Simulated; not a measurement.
# TaRu (P4/mmm): reference runs

Reference runs on TaRu: the cell as given and a disturbed copy.

Everything below comes from runs of the program. Logs are shortened: lines on timing, memory, paths and dates and some standing lists are left out, and cuts for length are marked.

## (1) The structure

It takes space group P4/mmm (No. 123, tetragonal). Conventional cell: a = 3.053 Å, b = 3.053 Å, c = 3.389 Å, α = 90.00°, β = 90.00°, γ = 90.00°. Ta (site symmetry 4/mmm) is surrounded by 8 Ru at 2.74 Å and 4 Ta at 3.05 Å. Around Ru (site symmetry 4/mmm) lie 8 Ta at 2.74 Å and 4 Ru at 3.05 Å.

## (2) Single point, PBE

The input, input.yaml:

```yaml
crystal:
  lattice:
    - [3.053, 0.0, 0.0]
    - [0.0, 3.053, 0.0]
    - [0.0, 0.0, 3.389]
  atoms:
    - { symbol: Ta, position: [0.5, 0.5, 0.5] }
    - { symbol: Ru, position: [0.0, 0.0, 0.0] }
kpoints:
  mp_grid: { grid: [9, 9, 8] }
scf:
  occupations: { method: fermi_dirac, width: 0.05 }
hamiltonian:
  xc: pbe
  pseudopotentials: { kind: all_electron, lapw: { basis_error: 0.001 } }
output:
  forces: true
  stress: true
  eigenvalues: true
  populations: true
```

Potentials or basis: all-electron LAPW, scalar-relativistic.

On the command line:

```console
$ dft run input.yaml --threads 1 --pin off --max-ram 2560MiB --backend cpu --events-out ev --progress --plain --runs-dir out
```

Standard output:

```text
Warning: RAYON_NUM_THREADS=1 ignored (pool sized by the plan → 1); use --threads N
Ta: projections on atomic orbitals take those of the free atom 1s2 2s2 2p6 3s2 3p6 3d10 4s2 4p6 4d10 4f14 5s2 5p6 5d3 6s2, of charge +0.00 (hamiltonian.pseudopotentials.projection_atoms)
Ru: projections on atomic orbitals take those of the free atom 1s2 2s2 2p6 3s2 3p6 3d10 4s2 4p6 4d7 5s1, of charge +0.00 (hamiltonian.pseudopotentials.projection_atoms)
LAPW: plane waves up to 8.488 Å⁻¹, error target 1.0e-3 eV per atom; small_component_spin mean_spin; Ru in spheres of 1.339 Å, 26 of its electrons in bands, Dirac shells []; Ta in spheres of 1.405 Å, 43 of its electrons in bands, Dirac shells [] (how accurate: hamiltonian.pseudopotentials.lapw.basis_error, Limitations)
Engine: dft, x86_64-unknown-linux-gnu
Pseudopotentials: kind: all_electron
Pseudopotential: Ta, LAPW, valence charge 43, lapw/all_electron/scalar/gaussian/Ta, Koelling and Harmon's equation, gaussian nucleus
Pseudopotential: Ru, LAPW, valence charge 26, lapw/all_electron/scalar/gaussian/Ru, Koelling and Harmon's equation, gaussian nucleus
Functional definition: PBE
  parameter kappa = 0.804
  parameter beta = 0.06672455060314922
  exchange = pbe_x(kappa = kappa, mu = beta*pi^2/3)
  correlation = pbe_c(beta = beta)
Crystal: 2 atoms, lattice volume = 31.588 Å³
Basis set: ecut = 274.5145425493544 eV, 329 PW (Γ), exchange–correlation at level 2
Bands: 42, of which v1, the nominal top of the filled ones, is band 35 counted from 1 (34 counted from 0)
Symmetry: 16 space group operations
Space group: P4/mmm (ITA 123), of the structure as read, at distance tolerance 3.2e-5 Å
k-points: 75 of 648
Non-local potential: Ta, projectors of the file, none
Non-local potential: Ru, projectors of the file, none
Initial density: superposition of atomic densities (chi_scale 0.1, normalization cell, long waves kept (reshape's long-wave potential 0.00 eV rms))
Initial wavefunctions: plane waves of lowest kinetic energy (no species holds an atomic orbital)
Functional: x = pbe(κ = 0.804, μ = 0.2195149727645171), c = pbe(β = 0.06672455060314922)
iter 1 solved again at ethr=1.42e-3 eV; its pass at ethr=1.00e-1 eV (dr2=9.82e-1 eV) is discarded
SCF iter   1: F=—  HF=-547865.831494 eV  |F-HF|=—  |Δ(HF+E_count)|=         —  Δρ=5.51e-2  dr2=9.83e-1  ethr=1.42e-3  ⟨swp⟩=2.0  Hψ=19269  notcnv=0
preconditioner: auto → Kerker (q_TF=auto, 3.108 Å⁻¹)  [metal: Δε(μ)=0.049 eV  Ē_g=21.073 eV  σ=0.050 eV  W_gap=0.23  n_scr=18 (ndim 8)  ℏωp=38.0 eV  f_vac=0.000  D(μ)=2.18/eV (n_scr^D=26)]
SCF iter   2: F=—  HF=-547866.108520 eV  |F-HF|=—  |Δ(HF+E_count)|=   2.77e-1  Δρ=7.57e-2  dr2=3.46e0  ethr=1.42e-3  ⟨swp⟩=2.5  Hψ=9638  notcnv=0
SCF iter   3: F=—  HF=-547864.982448 eV  |F-HF|=—  |Δ(HF+E_count)|=    1.13e0  Δρ=2.43e-2  dr2=2.80e-1  ethr=1.42e-3  ⟨swp⟩=2.0  Hψ=8850  notcnv=0
iter 4 solved again at ethr=3.49e-5 eV; its pass at ethr=4.06e-4 eV (dr2=2.41e-2 eV) is discarded
SCF iter   4: F=—  HF=-547864.909483 eV  |F-HF|=—  |Δ(HF+E_count)|=   7.30e-2  Δρ=7.53e-3  dr2=2.41e-2  ethr=3.49e-5  ⟨swp⟩=2.0  Hψ=15696  notcnv=0
SCF iter   5: F=—  HF=-547864.900340 eV  |F-HF|=—  |Δ(HF+E_count)|=         —  Δρ=5.29e-3  dr2=8.33e-3  ethr=3.49e-5  ⟨swp⟩=2.0  Hψ=9306  notcnv=0
the basis was enlarged: its passes take 377.9 KiB over the memory plan, 1 of 1 planned eigensolver slots
SCF iter   6: F=—  HF=-547864.903678 eV  |F-HF|=—  |Δ(HF+E_count)|=   3.34e-3  Δρ=3.42e-3  dr2=4.17e-3  ethr=1.21e-5  ⟨swp⟩=2.0  Hψ=9254  notcnv=0
SCF iter   7: F=—  HF=-547864.901979 eV  |F-HF|=—  |Δ(HF+E_count)|=   1.70e-3  Δρ=2.33e-3  dr2=2.85e-3  ethr=6.04e-6  ⟨swp⟩=2.0  Hψ=8984  notcnv=0
SCF iter   8: F=—  HF=-547864.901029 eV  |F-HF|=—  |Δ(HF+E_count)|=   9.50e-4  Δρ=4.42e-4  dr2=3.86e-5  ethr=4.13e-6  ⟨swp⟩=2.0  Hψ=9097  notcnv=0
SCF iter   9: F=—  HF=-547864.901016 eV  |F-HF|=—  |Δ(HF+E_count)|=   1.31e-5  Δρ=1.65e-4  dr2=7.43e-6  ethr=5.60e-8  ⟨swp⟩=2.0  Hψ=9307  notcnv=0
SCF iter  10: F=—  HF=-547864.901018 eV  |F-HF|=—  |Δ(HF+E_count)|=   2.47e-6  Δρ=1.33e-4  dr2=1.09e-5  ethr=1.08e-8  ⟨swp⟩=2.0  Hψ=9307  notcnv=0  recentre
SCF iter  11: F=—  HF=-547864.901016 eV  |F-HF|=—  |Δ(HF+E_count)|=   2.41e-6  Δρ=2.25e-5  dr2=2.71e-7  ethr=1.08e-8  ⟨swp⟩=2.0  Hψ=9307  notcnv=0
SCF iter  12: F=-547864.901016 eV  HF=-547864.901016 eV  |F-HF|=4.92e-8  |Δ(HF+E_count)|=   1.51e-9  Δρ=1.04e-5  dr2=5.54e-8  ethr=3.92e-10  ⟨swp⟩=2.0  Hψ=9307  notcnv=0
SCF 1 converged in 12 iterations: F = -547864.901016 eV  dr2 = 5.54e-8
SCF converged after 12 iterations
Free energy (F): -547864.901016 eV
Harris-Foulkes:  -547864.901016 eV  (|F-HF|=4.92e-8)
Internal energy: -547864.879824 eV  (E = F + TS)
E sigma→0 (E₀):  -547864.890420 eV
Entropy (-TS):   -0.021192 eV (-10.596 meV/atom)
Fermi energy:    25.970939 eV
--- Per-component energies (eV) ---
  E_band       = -6531.857624
  E_kinetic    = 602149.676021
  E_xc         = -12265.386638
  E_electrostatic = -1137749.169207  (all electrons and nuclei)
  E_smearing   = -0.021192  (= −TS)
  E_closure    = 0.000000  (closes the sum)
  E_atoms      = -547845.313447  (free atoms, spherical and without spin; not in F)
  Σ components = -547864.901016   (vs F -547864.901016, Δ=0.00e0)
  Basis errors (estimates in eV, not in F): energy 2.6e-4 per atom: plane waves 2.2e-4 (1.1e-4 summed), levels above the bands 6.9e-91, relativity 6.4e-8, radial functions 3.9e-5, core shells 9.7e-7; eigenvalues (radial functions only) 4.3e-6; not estimated: angular momenta, meshes, grids; target (lapw.basis_error) 1.0e-3; muffin-tin radii Ru 1.339 Å, Ta 1.405 Å
--- Forces (eV/Å), atoms counted from 1 ---
  atom   1  Ta    -0.00000000     0.00000000     0.00000000
  atom   2  Ru     0.00000000     0.00000000     0.00000000
  max |Σ_I F_I| component: 1.03e-29 eV/Å
--- Stress (GPa, compression-positive) ---
        3.119097       0.000000       0.000000
        0.000000       3.119097       0.000000
        0.000000       0.000000       3.881615
  P = ⅓ Tr σ = 3.3733 GPa (33.733 kbar)
--- Band table (eV; the first three rows and the last of 75) ---
  k-point 0: bands = ["-369.8332", "-369.8332", "-369.8328", "-243.8270", "-243.8192", "-243.7969", "-243.7969", "-243.7730", "-191.3996", "-191.3913", "-191.3888", "-191.3804", "-191.3804", "-47.0136", "-42.4598", "-17.0204", "-16.9679", "-16.9679", "-8.8900", "-8.7538", "-8.7538", "5.7218", "5.7228", "5.7228", "5.7311", "5.7387", "5.7387", "5.7406", "17.2711", "20.0793", "20.3042", "23.5642", "23.5642", "24.4156", "26.3844", "27.7206", "30.2664", "30.3696", "30.3696", "32.4212", "35.2326", "35.2326"]
  k-point 1: bands = ["-369.8332", "-369.8332", "-369.8328", "-243.8270", "-243.8192", "-243.7969", "-243.7969", "-243.7730", "-191.3996", "-191.3913", "-191.3888", "-191.3804", "-191.3804", "-47.0129", "-42.4597", "-17.0253", "-16.9662", "-16.9662", "-8.9194", "-8.7555", "-8.7555", "5.7200", "5.7231", "5.7231", "5.7305", "5.7390", "5.7390", "5.7402", "17.5717", "20.2830", "20.4543", "23.6101", "23.6101", "24.4974", "26.0308", "27.6700", "29.5931", "29.5931", "30.0918", "31.6043", "36.3422", "36.3422"]
  k-point 2: bands = ["-369.8332", "-369.8332", "-369.8328", "-243.8270", "-243.8192", "-243.7969", "-243.7969", "-243.7730", "-191.3996", "-191.3913", "-191.3888", "-191.3804", "-191.3804", "-47.0111", "-42.4594", "-17.0370", "-16.9620", "-16.9620", "-8.9897", "-8.7596", "-8.7596", "5.7157", "5.7236", "5.7236", "5.7289", "5.7391", "5.7399", "5.7399", "18.4123", "20.7836", "20.8912", "23.7536", "23.7536", "24.7137", "25.1438", "27.3424", "28.2598", "28.2598", "29.6595", "30.1231", "38.6475", "38.6475"]
  k-point 74: bands = ["-369.8332", "-369.8332", "-369.8328", "-243.8270", "-243.8192", "-243.7969", "-243.7969", "-243.7730", "-191.3996", "-191.3913", "-191.3888", "-191.3804", "-191.3804", "-46.9860", "-42.4158", "-17.0972", "-17.0958", "-17.0287", "-9.1492", "-9.1463", "-8.9954", "5.7186", "5.7187", "5.7241", "5.7297", "5.7342", "5.7344", "5.7521", "22.0677", "22.2497", "22.4998", "22.9776", "23.2899", "23.3202", "25.5517", "26.3217", "29.6406", "30.7029", "33.7964", "33.8201", "35.6275", "35.9360"]
--- Löwdin populations: 2 sites ---
  site symbol       q [e]
     0     Ta     72.7117
     1     Ru     44.0806
  spilling = 0.001775 (of n_electrons = 117.000000)
```

It took 24 s on 1 thread of Intel Xeon Platinum 8488C (Sapphire Rapids), shared host; peak memory 0.52 GiB.

Results:

```yaml
Free_energy: -547864.9010 eV
Pressure: 3.4 GPa
Band_gap_on_the_k_mesh: none (metal or under the smearing width)
```

Spin-orbit coupling is left out, which matters for the levels of Ta.

## (3) Single point, PBE (atoms moved at random, drawn with an rms of 0.05 Å)

Edit input.yaml of step 2 so:

```diff
@@ -6,4 +6,4 @@
   atoms:
-    - { symbol: Ta, position: [0.5, 0.5, 0.5] }
-    - { symbol: Ru, position: [0.0, 0.0, 0.0] }
+    - { symbol: Ta, position: [0.501836, 0.508851, 0.484681] }
+    - { symbol: Ru, position: [0.001017, -0.006649, -0.003592] }
 kpoints:
```

Potentials or basis: all-electron LAPW, scalar-relativistic.

On the command line:

```console
$ dft run input.yaml --threads 1 --pin off --max-ram 2560MiB --backend cpu --events-out ev --progress --plain --runs-dir out
```

Standard output:

```text
Warning: RAYON_NUM_THREADS=1 ignored (pool sized by the plan → 1); use --threads N
Ta: projections on atomic orbitals take those of the free atom 1s2 2s2 2p6 3s2 3p6 3d10 4s2 4p6 4d10 4f14 5s2 5p6 5d3 6s2, of charge +0.00 (hamiltonian.pseudopotentials.projection_atoms)
Ru: projections on atomic orbitals take those of the free atom 1s2 2s2 2p6 3s2 3p6 3d10 4s2 4p6 4d7 5s1, of charge +0.00 (hamiltonian.pseudopotentials.projection_atoms)
LAPW: plane waves up to 8.684 Å⁻¹, error target 1.0e-3 eV per atom; small_component_spin mean_spin; Ru in spheres of 1.311 Å, 32 of its electrons in bands, Dirac shells []; Ta in spheres of 1.381 Å, 43 of its electrons in bands, Dirac shells [] (how accurate: hamiltonian.pseudopotentials.lapw.basis_error, Limitations)
[... 3 set-up lines as earlier in the session ...]
Pseudopotential: Ru, LAPW, valence charge 32, lapw/all_electron/scalar/gaussian/Ru, Koelling and Harmon's equation, gaussian nucleus
[... 5 set-up lines as earlier in the session ...]
Crystal: 2 atoms, lattice volume = 31.588 Å³
Basis set: ecut = 287.3045187121221 eV, 345 PW (Γ), exchange–correlation at level 2
Bands: 45, of which v1, the nominal top of the filled ones, is band 38 counted from 1 (37 counted from 0)
Symmetry: 1 space group operations
Space group: P1 (ITA 1), of the structure as read, at distance tolerance 3.2e-5 Å
k-points: 325 of 648 (time reversal used)
[... 5 set-up lines as earlier in the session ...]
iter 1 solved again at ethr=1.51e-3 eV; its pass at ethr=1.00e-1 eV (dr2=1.13e0 eV) is discarded
SCF iter   1: F=—  HF=-547865.818936 eV  |F-HF|=—  |Δ(HF+E_count)|=         —  Δρ=5.90e-2  dr2=1.13e0  ethr=1.51e-3  ⟨swp⟩=2.0  Hψ=87264  notcnv=0
preconditioner: auto → Kerker (q_TF=auto, 3.151 Å⁻¹)  [metal: Δε(μ)=0.003 eV  Ē_g=21.057 eV  σ=0.050 eV  W_gap=0.01  n_scr=18 (ndim 8)  ℏωp=38.0 eV  f_vac=0.000  D(μ)=2.12/eV (n_scr^D=26)]
SCF iter   2: F=—  HF=-547865.992200 eV  |F-HF|=—  |Δ(HF+E_count)|=   1.73e-1  Δρ=7.41e-2  dr2=3.37e0  ethr=1.51e-3  ⟨swp⟩=2.4  Hψ=43698  notcnv=0
SCF iter   3: F=—  HF=-547864.958791 eV  |F-HF|=—  |Δ(HF+E_count)|=    1.03e0  Δρ=2.34e-2  dr2=2.31e-1  ethr=1.51e-3  ⟨swp⟩=2.0  Hψ=40300  notcnv=0
SCF iter   4: F=—  HF=-547864.898429 eV  |F-HF|=—  |Δ(HF+E_count)|=   6.04e-2  Δρ=8.58e-3  dr2=3.19e-2  ethr=3.07e-4  ⟨swp⟩=2.0  Hψ=44077  notcnv=0
SCF iter   5: F=—  HF=-547864.889879 eV  |F-HF|=—  |Δ(HF+E_count)|=         —  Δρ=5.81e-3  dr2=1.08e-2  ethr=4.26e-5  ⟨swp⟩=2.0  Hψ=43254  notcnv=0
the basis was enlarged: its passes take 322.4 KiB over the memory plan, 1 of 1 planned eigensolver slots
SCF iter   6: F=—  HF=-547864.892683 eV  |F-HF|=—  |Δ(HF+E_count)|=   2.80e-3  Δρ=3.47e-3  dr2=3.93e-3  ethr=1.44e-5  ⟨swp⟩=2.0  Hψ=43254  notcnv=0
SCF iter   7: F=—  HF=-547864.891363 eV  |F-HF|=—  |Δ(HF+E_count)|=   1.32e-3  Δρ=2.08e-3  dr2=2.16e-3  ethr=5.24e-6  ⟨swp⟩=2.0  Hψ=43250  notcnv=0
iter 8 solved again at ethr=5.24e-8 eV; its pass at ethr=2.88e-6 eV (dr2=3.93e-5 eV) is discarded
SCF iter   8: F=—  HF=-547864.890675 eV  |F-HF|=—  |Δ(HF+E_count)|=   6.88e-4  Δρ=4.53e-4  dr2=3.93e-5  ethr=5.24e-8  ⟨swp⟩=2.0  Hψ=73162  notcnv=0
SCF iter   9: F=—  HF=-547864.890656 eV  |F-HF|=—  |Δ(HF+E_count)|=   1.87e-5  Δρ=1.72e-4  dr2=8.50e-6  ethr=5.24e-8  ⟨swp⟩=2.0  Hψ=43252  notcnv=0
SCF iter  10: F=—  HF=-547864.890658 eV  |F-HF|=—  |Δ(HF+E_count)|=   2.23e-6  Δρ=1.33e-4  dr2=1.10e-5  ethr=1.13e-8  ⟨swp⟩=2.0  Hψ=43252  notcnv=0
SCF iter  11: F=—  HF=-547864.890656 eV  |F-HF|=—  |Δ(HF+E_count)|=   2.34e-6  Δρ=2.49e-5  dr2=3.57e-7  ethr=1.13e-8  ⟨swp⟩=2.0  Hψ=43252  notcnv=0
SCF iter  12: F=-547864.890656 eV  HF=-547864.890656 eV  |F-HF|=6.73e-8  |Δ(HF+E_count)|=   2.31e-8  Δρ=1.18e-5  dr2=7.20e-8  ethr=4.76e-10  ⟨swp⟩=2.0  Hψ=43252  notcnv=0
SCF 1 converged in 12 iterations: F = -547864.890656 eV  dr2 = 7.20e-8
SCF converged after 12 iterations
Free energy (F): -547864.890656 eV
Harris-Foulkes:  -547864.890656 eV  (|F-HF|=6.73e-8)
Internal energy: -547864.869940 eV  (E = F + TS)
E sigma→0 (E₀):  -547864.880298 eV
Entropy (-TS):   -0.020716 eV (-10.358 meV/atom)
Fermi energy:    25.969204 eV
--- Per-component energies (eV) ---
  E_band       = -9038.144158
  E_kinetic    = 602149.846893
  E_xc         = -12265.422889
  E_electrostatic = -1137749.293943  (all electrons and nuclei)
  E_smearing   = -0.020716  (= −TS)
  E_closure    = 0.000000  (closes the sum)
  E_atoms      = -547845.313447  (free atoms, spherical and without spin; not in F)
  Σ components = -547864.890656   (vs F -547864.890656, Δ=0.00e0)
  Basis errors (estimates in eV, not in F): energy 2.7e-4 per atom: plane waves 2.3e-4 (1.2e-4 summed), levels above the bands 5.4e-92, relativity 6.4e-8, radial functions 4.5e-5, core shells 6.6e-8; eigenvalues (radial functions only) 2.8e-6; not estimated: angular momenta, meshes, grids; target (lapw.basis_error) 1.0e-3; muffin-tin radii Ru 1.311 Å, Ta 1.381 Å
--- Forces (eV/Å), atoms counted from 1 ---
  atom   1  Ta    -0.01354024    -0.25549096     0.21365176
  atom   2  Ru     0.01354061     0.25549639    -0.21366216
  max |Σ_I F_I| component: 1.04e-5 eV/Å
--- Stress (GPa, compression-positive) ---
        3.503317       0.006207      -0.000658
        0.006207       3.330723      -0.035858
       -0.000658      -0.035858       4.151036
  P = ⅓ Tr σ = 3.6617 GPa (36.617 kbar)
--- Band table (eV; the first three rows and the last of 325) ---
  k-point 0: bands = ["-417.7575", "-417.7382", "-417.7364", "-369.8278", "-369.8272", "-369.8271", "-243.8252", "-243.8179", "-243.7957", "-243.7947", "-243.7718", "-191.3942", "-191.3852", "-191.3830", "-191.3751", "-191.3745", "-47.0142", "-42.4548", "-17.0210", "-16.9710", "-16.9682", "-8.8869", "-8.7501", "-8.7491", "5.7270", "5.7285", "5.7286", "5.7365", "5.7440", "5.7444", "5.7461", "17.2734", "20.0797", "20.3016", "23.5572", "23.5730", "24.4124", "26.3770", "27.6997", "30.2598", "30.3455", "30.3731", "32.4507", "35.2362", "35.2665"]
  k-point 1: bands = ["-417.7575", "-417.7382", "-417.7364", "-369.8278", "-369.8272", "-369.8271", "-243.8252", "-243.8179", "-243.7957", "-243.7947", "-243.7718", "-191.3942", "-191.3852", "-191.3830", "-191.3751", "-191.3745", "-47.0134", "-42.4547", "-17.0259", "-16.9693", "-16.9665", "-8.9163", "-8.7517", "-8.7508", "5.7253", "5.7288", "5.7289", "5.7359", "5.7443", "5.7446", "5.7458", "17.5740", "20.2831", "20.4497", "23.6027", "23.6189", "24.4926", "26.0219", "27.6475", "29.5930", "29.5960", "30.0921", "31.6317", "36.3439", "36.3475"]
  k-point 2: bands = ["-417.7575", "-417.7382", "-417.7364", "-369.8278", "-369.8272", "-369.8271", "-243.8252", "-243.8179", "-243.7957", "-243.7947", "-243.7718", "-191.3942", "-191.3852", "-191.3830", "-191.3751", "-191.3745", "-47.0116", "-42.4544", "-17.0376", "-16.9650", "-16.9625", "-8.9866", "-8.7556", "-8.7550", "5.7210", "5.7293", "5.7295", "5.7343", "5.7446", "5.7451", "5.7457", "18.4145", "20.7834", "20.8805", "23.7454", "23.7587", "24.7035", "25.1408", "27.3162", "28.2678", "28.2836", "29.6684", "30.1501", "38.6030", "38.6471"]
  k-point 324: bands = ["-417.7575", "-417.7382", "-417.7364", "-369.8278", "-369.8272", "-369.8271", "-243.8252", "-243.8179", "-243.7957", "-243.7947", "-243.7718", "-191.3942", "-191.3852", "-191.3830", "-191.3751", "-191.3745", "-46.9987", "-42.4342", "-17.1187", "-17.0003", "-16.9667", "-9.1853", "-8.8943", "-8.7784", "5.7154", "5.7252", "5.7282", "5.7365", "5.7399", "5.7479", "5.7516", "20.7764", "21.6434", "22.1977", "22.8598", "23.5054", "23.7944", "25.3226", "26.0291", "27.1233", "28.2924", "29.1997", "31.6486", "38.3142", "39.5705"]
--- Löwdin populations: 2 sites ---
  site symbol       q [e]
     0     Ta     72.7127
     1     Ru     44.0804
  spilling = 0.001768 (of n_electrons = 117.000000)
```

populations.tsv:

```text
# site	symbol	l	j	q
# orbitals = lowdin
# n_electrons = 117.000000
# spilling = 0.001768
# projection_atom_Ta: 1s2 2s2 2p6 3s2 3p6 3d10 4s2 4p6 4d10 4f14 5s2 5p6 5d3 6s2
# projection_atom_Ru: 1s2 2s2 2p6 3s2 3p6 3d10 4s2 4p6 4d7 5s1
0	Ta	0_1S	-	2.000000
0	Ta	0_2S	-	1.999980
0	Ta	0_3S	-	1.999745
0	Ta	0_4S	-	1.997383
0	Ta	0_5S	-	1.958246
0	Ta	0_6S	-	0.877497
0	Ta	1_2P	-	6.000000
0	Ta	1_3P	-	5.999999
0	Ta	1_4P	-	5.999929
0	Ta	1_5P	-	5.989932
0	Ta	2_3D	-	10.000000
0	Ta	2_4D	-	9.999961
0	Ta	2_5D	-	3.890761
0	Ta	3_4F	-	13.999237
1	Ru	0_1S	-	1.999996
1	Ru	0_2S	-	1.999831
1	Ru	0_3S	-	1.997186
1	Ru	0_4S	-	1.953754
1	Ru	0_5S	-	0.811781
1	Ru	1_2P	-	5.999999
1	Ru	1_3P	-	5.999904
1	Ru	1_4P	-	5.985642
1	Ru	2_3D	-	9.999980
1	Ru	2_4D	-	7.332347
```

Run time: 3 min. Hardware: 1 thread of Intel Xeon Platinum 8488C (Sapphire Rapids), shared host; peak memory 1.2 GiB.

What came out:

- Free energy: -547864.8907 eV
- Pressure: 3.7 GPa
- Largest force: 0.333 eV/Å
- Band gap on the k mesh: none (metal or under the smearing width)

Forces on the atoms (eV/Å):
```
Ta  -0.014 -0.255  0.214
Ru   0.014  0.255 -0.214
```

Stress tensor (GPa, compression positive):
```
 3.50  0.01  0.00
 0.01  3.33 -0.04
 0.00 -0.04  4.15
```
